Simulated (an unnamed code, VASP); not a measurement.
## Two plane-wave programs on In

The input INCAR:

```
PREC = Accurate
ENCUT = 600
EDIFF = 1E-6
ISMEAR = 0
SIGMA = 0.1
LREAL = False
LASPH = True
NELM = 80
ALGO = Normal
ISIF = 3
LWAVE = False
LCHARG = False
GGA = PS
IBRION = 2
NSW = 80
EDIFFG = -0.05
```

File KPOINTS:

```
Automatic mesh
0
Gamma
  6 6 4
```

File POSCAR:

```
In
1.0
    2.9391734646      0.0000000000      0.0000000000
   -1.4695867323      2.5453988864      0.0000000000
    0.0000000000      0.0000000000      4.5635697155
In
2
Direct
    0.3333333333      0.6666666667      0.2500000000
    0.6666666667      0.3333333333      0.7500000000
```

Input for the unnamed code:

```yaml
crystal:
  lattice:
    - [2.9391734646, 0.0, 0.0]
    - [-1.4695867323, 2.5453988864, 0.0]
    - [0.0, 0.0, 4.5635697155]
  atoms:
    - { symbol: In, position: [0.3333333333, 0.6666666667, 0.25] }
    - { symbol: In, position: [0.6666666667, 0.3333333333, 0.75] }
basis:
  ecutwfc: 420
kpoints:
  mp_grid: { grid: [6, 6, 4] }
hamiltonian:
  xc: pbesol
scf:
  occupations: { method: gaussian, width: 0.1 }
output:
  forces: true
  stress: true
  eigenvalues: true
relax:
  adjacent_minimum: "off"
  f_tol: 0.05
  max_steps: 60
  cell: { stress_tol: 0.5 }
```

Alike in both runs: task relaxation of cell and atoms; functional PBEsol; k mesh 6 × 6 × 4; occupations gaussian, width 0.1 eV; no spin polarisation.

|  | VASP | unnamed code |
| --- | --- | --- |
| version | VASP 6.6.1 | unnamed code |
| potentials or method | VASP PAW PBE potentials, release 64 (In_d) | scalar-relativistic, plane waves, PAW |
| plane-wave cutoff (eV) | 600 | 420 |
| valence electrons in the cell | 26 | 26 |

The unnamed code gave:

* gap on the k mesh at the Fermi level, each at its own relaxed structure (eV): none
* relaxed volume (Å³/atom): 25.61
* relaxed cell length with the largest relative difference (Å): 5.369
* energy change over the relaxation (meV/atom): -945

Estimate VASP's values.

gap on the k mesh at the Fermi level, each at its own relaxed structure (eV): none; relaxed volume (Å³/atom): 25.70; relaxed cell length with the largest relative difference (Å): 5.349; energy change over the relaxation (meV/atom): -947.

A gap of «none» marks a metal or a gap that the smearing closes.

Caveats: the k mesh is coarse (spacing up to 0.41 Å⁻¹), so the values aren't converged; the volume moved by over 15 % (VASP); the PAW data sets were made with another functional, which shifts forces and pressure a little (VASP). Zero-point motion and thermal expansion aren't in these numbers.

Run times:

|  | unnamed code | VASP |
| --- | --- | --- |
| wall time | 8.1 s | not given |
| run on | 1 thread | 1 core |
| processor | Arm Neoverse V2 | Intel Xeon Platinum 8259CL (Skylake/Cascade Lake) |
| launch command | `dft run input.yaml --threads 1 --pin off --max-ram 2560MiB --backend cpu --events-out ev --progress --plain --runs-dir out` | `mpirun -np 1 vasp_std > vasp.out` |

Each time is that of a single run on a shared host, so it is rough. The unnamed code's time covers its whole relaxation, of 10 steps. The unnamed code was a development build. These times show the scale of the cost.
